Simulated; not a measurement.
## Si: the effect of functional

The system is Si.

```
Si
1.0
    -1.60493    1.60493    1.30249
     1.60493   -1.60493    1.30249
     1.60493    1.60493   -1.30249
Si
1
Direct
  0.00000 0.00000 0.00000
```

This isn't the form of Si at room conditions, which is diamond.

The cell isn't the ideal one: volume scaled by 0.96.

Alike in all runs:

- Program: an electronic-structure code
- Task: single point
- Potentials or basis: all-electron LAPW, scalar-relativistic
- Basis error allowed: 0.001 eV/atom
- k mesh: 13 × 13 × 13
- Occupations: fermi-dirac, width 0.05 eV
- Spin: no spin polarisation

```tsv
functional	cutoff	pressure (GPa)
LDA	160 eV (chosen from the basis error)	4.2
PBEsol	159 eV (chosen from the basis error)	?
r2SCAN	159 eV (chosen from the basis error)	4.1
```

Q: What does the run with functional PBEsol give?

A: Pressure 5.5 GPa.

Runs at the PBE level aren't shown here.

Wall-clock times: LDA single point, 8.1 s; PBEsol single point, 8.4 s; r2SCAN single point, 10 s. They ran on one thread of Arm Neoverse N1. This isn't a like-for-like benchmark. The hosts were shared with other jobs. The program was a development build.
